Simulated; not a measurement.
## InAgS$_{2}$: what symmetry allows forces and stress to be

```
In Ag S
1.0
     1.93277    1.11589    6.05521
    -1.93277    1.11589    6.05521
     0.00000   -2.23177    6.05521
In Ag S
1 1 2
Cartesian
  0.0000 0.0000 0.0000
  0.0000 0.0000 9.0828
  0.0000 0.0000 13.0201
  0.0000 0.0000 5.1456
```

All numbers below come from DFT PBE, scalar-relativistic, plane waves, PAW.

Plane waves to 420 eV, a k mesh through Γ of 9×9×9 on the computed 4-atom cell and Gaussian smearing (0.02 eV); no spin polarisation.

This distorted cell has space group R-3m, with 12 operations.

Problem. Without a calculation: in which directions can each atom feel a force?

Solution. A force must be left unchanged by every operation that keeps its atom in place, so it lies in the space that those operations leave fixed. Atoms that the group maps onto each other feel forces of one size.
```
atom site symmetry operations at the site equivalent to atom allowed force (Cartesian)
 In1            -3m                      12                   1                       none
 Ag2            -3m                      12                   2                       none
  S3             3m                       6                   3   along (0.00, 0.00, 1.00)
  S4             3m                       6                   3   along (0.00, 0.00, 1.00)
```

That leaves 1 independent force component of 12. A relaxation in this cell that keeps the symmetry moves the atoms in these directions alone.

Problem. And the stress tensor?

Solution. It must be invariant under the point group, which leaves 2 independent components: yz, xz, xy vanish; xx = yy.

Problem. Do the computed values obey this?

Solution. Yes. Forces (eV/Å):
```
In1  0.000  0.000  0.000
Ag2  0.000  0.000  0.000
S3   0.000  0.000  5.166
S4   0.000  0.000 -5.166
```

Stress (GPa, compression positive, xx yy zz yz xz xy): 25.01 25.01 13.85 0.00 0.00 0.00. The program imposes the same operations on density, forces and stress, so this confirms the analysis and is no independent test of the calculation.

The PBE single point behind this (4 atoms in its input) took 21 s on one thread (processor not recorded). Launch command: `dft run input.yaml --threads 1 --pin off --max-ram 1331MiB --backend cpu --events-out ev --progress --plain --runs-dir out`. The program was a development build.
